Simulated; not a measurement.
A 4-atom cell of ZnCdSeS (P3m1) from a materials database at its r2SCAN geometry. The base run uses HSE06 on a modest mesh; each further run changes one setting, sensibly or not. Doubtful ones may also carry a cap on iterations. All numbers are computed, and spin polarisation is off unless an edit sets a moment.

Base input:
```yaml
crystal:
  lattice:
    - [4.0429329531, 0.0, 0.0]
    - [-2.0214664766, 3.5012826432, 0.0]
    - [0.0, 0.0, 6.7730407084]
  atoms:
    - { symbol: Zn, position: [0.3333333333, 0.6666666667, 0.9904576825] }
    - { symbol: Cd, position: [0.0, 0.0, 0.5182794056] }
    - { symbol: Se, position: [0.3333333333, 0.6666666667, 0.35145851] }
    - { symbol: S, position: [0.0, 0.0, 0.8918044019] }
kpoints:
  mp_grid: { grid: [6, 6, 2] }
hamiltonian:
  xc: hse06
scf:
  occupations: { method: fixed }
  n_extra_bands: 5
output:
  forces: true
  stress: true
  eigenvalues: true
```

Base results:
```
Basis set: ecut = 420 eV, 1883 PW (Γ)
Symmetry: 6 space group operations
Space group: P3m1 (ITA 156)
k-points: 14 of 72 (time reversal used)
Exchange kernel: α = 0.2500, screened, ω = 0.2079 Å⁻¹, Wigner–Seitz truncation, v(0) = 1034.4071 eV·Å³, q-mesh 6×6×2
hybrid SCF converged: 3 outer / 14 inner (+3 warm-up)
Free energy (F): -17953.214985 eV
Fermi energy:    6.531938 eV
--- Forces (eV/Å), atoms counted from 1 ---
  atom   1  Zn      0.00000      0.00000    -0.02201
  atom   2  Cd      0.00000      0.00000    -0.02311
  atom   3  Se      0.00000      0.00000      0.11691
  atom   4  S       0.00000      0.00000    -0.07178
--- Stress (GPa, compression-positive) ---
        0.689652       0.000000       0.000000
        0.000000       0.689652       0.000000
        0.000000       0.000000       0.533713
  P = ⅓ Tr σ = 0.6377 GPa (6.377 kbar)
```
The gap over this mesh is 1.663 eV.

Command: `dft run input.yaml --threads 4 --pin off --max-ram 4608MiB --backend cpu --events-out ev --progress --plain --runs-dir out`. Wall time 2.4 min on 4 threads of Intel(R) Xeon(R) Processor @ 2.50GHz (Skylake/Cascade Lake) (shared host), load about 0.9 per core; peak host memory 2.1 GiB.

Problem. Predict the outcome of this edit.
```yaml
hamiltonian:
  xc: { exchange: pbe, correlation: pbe, exx: { coeff: 0.3, omega: 0.3 } }
```

Solution. That is 30 % exact exchange, screened with ω = 0.3 1/Å, against HSE06's 25 % screened at 0.208 1/Å. The mean stress moves by 0.0 GPa and the gap on the mesh by -0.012 eV (to 1.651). Totals of different functionals aren't comparable.
Lines that differ from the base's log, and the results:
```
Exchange kernel: α = 0.3000, screened, ω = 0.3000 Å⁻¹, Wigner–Seitz truncation, v(0) = 502.3158 eV·Å³, q-mesh 6×6×2
hybrid SCF converged: 3 outer / 15 inner (+3 warm-up)
Free energy (F): -17954.335659 eV
Fermi energy:    6.541103 eV
--- Forces (eV/Å), atoms counted from 1 ---
  atom   1  Zn      0.00000      0.00000    -0.02105
  atom   2  Cd      0.00000      0.00000    -0.02906
  atom   3  Se      0.00000      0.00000      0.12916
  atom   4  S       0.00000      0.00000    -0.07907
--- Stress (GPa, compression-positive) ---
        0.691734       0.000000       0.000000
        0.000000       0.691734       0.000000
        0.000000       0.000000       0.524311
  P = ⅓ Tr σ = 0.6359 GPa (6.359 kbar)
--- Band table (eV; the first three rows and the last of 14) ---
  k-point 0: bands = […, 0.9829, 4.9062, 4.9062, 5.8605, 6.5411, 6.5411, 8.1920, 10.0863, 13.2537, 13.2537, …]
  k-point 1: bands = […, 3.0349, 3.1123, 5.0140, 5.0140, 6.3911, 6.3911, 9.5545, 10.5910, 12.4475, 13.3978, …]
  k-point 2: bands = […, 1.2085, 3.7750, 4.5949, 5.0852, 5.7831, 6.2979, 9.3414, 10.9678, 12.6499, 13.7169, …]
  k-point 13: bands = […, 1.1784, 1.9304, 2.8285, 3.7971, 4.6845, 4.8791, 11.0740, 11.2007, 12.4487, 13.2368, …]
```

Problem. These lines are set or replaced. What follows?
```yaml
scf:
  convergence: { dr2_threshold: 1.0e-12 }
  max_iter: 56
```

Solution. It converges in 22 iterations against the base's 17. The tighter threshold changes nothing that matters: the base was converged.

Problem. What happens with this change?
```yaml
hamiltonian:
  xc: { exchange: pbe, correlation: pbe, exx: { coeff: 1.0 } }
```

Solution. That is 100 % exact exchange, at all ranges, against HSE06's 25 % screened at 0.208 1/Å. The mean stress moves by -2.7 GPa and the gap on the mesh by +6.195 eV (to 7.858). Totals of different functionals aren't comparable.
```
hybrid SCF converged: 4 outer / 23 inner (+4 warm-up)
Free energy (F): -17971.441599 eV
Fermi energy:    3.066765 eV
--- Forces (eV/Å), atoms counted from 1 ---
  atom   1  Zn      0.00000      0.00000      0.04288
  atom   2  Cd      0.00000      0.00000    -0.16683
  atom   3  Se      0.00000      0.00000      0.33563
  atom   4  S       0.00000      0.00000    -0.21163
--- Stress (GPa, compression-positive) ---
       -1.866777       0.000000       0.000000
        0.000000      -1.866777       0.000000
        0.000000       0.000000      -2.442143
  P = ⅓ Tr σ = -2.0586 GPa (-20.586 kbar)
```

Problem. The input is altered as follows. How does the run end?
```yaml
hamiltonian:
  xc: { exchange: pbe, correlation: pbe, exx: { coeff: 0.3, omega: 0.1 } }
```

Solution. That is 30 % exact exchange, screened with ω = 0.1 1/Å, against HSE06's 25 % screened at 0.208 1/Å. The mean stress moves by -0.3 GPa and the gap on the mesh by +0.570 eV (to 2.234). Totals of different functionals aren't comparable. The program warns that on this mesh the truncation of the exchange isn't bounded, so part of the change can be an error of the mesh.
```
Exchange kernel: α = 0.3000, screened, ω = 0.1000 Å⁻¹, Wigner–Seitz truncation, v(0) = 3568.6829 eV·Å³, q-mesh 6×6×2
hybrid SCF converged: 3 outer / 17 inner (+4 warm-up)
Free energy (F): -17954.564746 eV
Fermi energy:    6.210705 eV
--- Forces (eV/Å), atoms counted from 1 ---
  atom   1  Zn      0.00000      0.00000    -0.01454
  atom   2  Cd      0.00000      0.00000    -0.03901
  atom   3  Se      0.00000      0.00000      0.14029
  atom   4  S       0.00000      0.00000    -0.08673
--- Stress (GPa, compression-positive) ---
        0.371570       0.000000       0.000000
        0.000000       0.371570       0.000000
        0.000000       0.000000       0.165661
  P = ⅓ Tr σ = 0.3029 GPa (3.029 kbar)
```

The runs are scalar-relativistic, without spin-orbit coupling.

The stress of a hybrid is loosely converged in these runs.

The meshes of the hybrids are coarse, so their gaps aren't converged to the digits shown.
